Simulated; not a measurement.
**Li interstitial in LaFeSi**

Computed with a plane-wave PAW code (scalar-relativistic, PAW set soft_2): PBE, no spin polarisation, 420 eV cutoff, k-mesh 3×3×3.

The relaxed host crystal (no gap at this level of theory):

```
CELL_PARAMETERS angstrom
4.09288 0.00000 0.00000
0.00000 4.09288 0.00000
0.00000 0.00000 7.19665
ATOMIC_POSITIONS crystal
Fe 0.00000 0.00000 0.00000
Fe 0.50000 0.50000 0.00000
La 0.50000 0.00000 0.69114
La 0.00000 0.50000 0.30886
Si 0.50000 0.00000 0.15408
Si 0.00000 0.50000 0.84592
```

Supercell of 24 atoms, rows of the matrix [[-2,0,0],[0,-2,0],[1,1,1]] times the cell vectors; Li interstitial at (0.000, 0.150, 0.562) in fractions of the cell above. Atoms are relaxed at the host's cell, from a start shaken by 0.05 Å near the defect.

Nearest atoms to the added Li: relaxed La 2.61 Å, La 2.61 Å, La 2.75 Å, La 2.76 Å, Si 3.00 Å.

```csv
charge,gap of the cell on the mesh (eV)
0,0.00
```

Formation energy of the neutral defect: 1.67 eV, taking atoms from and to the elements' standard states (no corrections for gases), so it belongs to those chemical potentials alone.

Relaxed cell at charge 0:

```
LaFeSi Li_i charge 0
1.0
    -8.1858    0.0000    0.0000
     0.0000   -8.1858    0.0000
     4.0929    4.0929    7.1967
Fe La Si Li
8 8 8 1
Direct
  0.0070 0.0042 0.0130
  0.0016 0.4988 0.0024
  0.4991 0.9963 0.9973
  0.4952 0.4924 0.9895
  0.2539 0.2459 0.0015
  0.2539 0.7508 0.0015
  0.7485 0.2459 0.0016
  0.7484 0.7508 0.0015
  0.5982 0.8434 0.6914
  0.6313 0.3518 0.7083
  0.0941 0.8434 0.6914
  0.0779 0.3518 0.7083
  0.6556 0.4051 0.3103
  0.6556 0.9003 0.3104
  0.1493 0.4144 0.2977
  0.1491 0.8780 0.2973
  0.3346 0.5735 0.1519
  0.3323 0.0789 0.1626
  0.8182 0.5735 0.1519
  0.8312 0.0789 0.1626
  0.4188 0.6634 0.8367
  0.4188 0.1686 0.8368
  0.9272 0.6838 0.8534
  0.9272 0.1650 0.8535
  0.2649 0.2613 0.5289
```

Caveats: a metal with Cr, Mn, Fe, Co or Ni was run without spin, and may be magnetic; small supercell, so energies and levels can be off by tenths of an eV; one random start near the defect, so other minima are possible.

Wall time of the runs, where recorded: PBE single point (24 atoms), 6 s; PBE cell relaxation (2 runs, 6 atoms), 18 to 35 s each; PBE relaxation (25 atoms), 2.3 min. They ran on 8 threads of Intel Xeon Platinum 8175M (Skylake/Cascade Lake). Launch command: `dft run input.yaml --threads 8 --pin off --max-ram 14336MiB --backend cpu --events-out ev --progress --plain --runs-dir out`. The times give a sense of scale, and aren't a controlled comparison. The machines were shared with other jobs. The program was a development build.
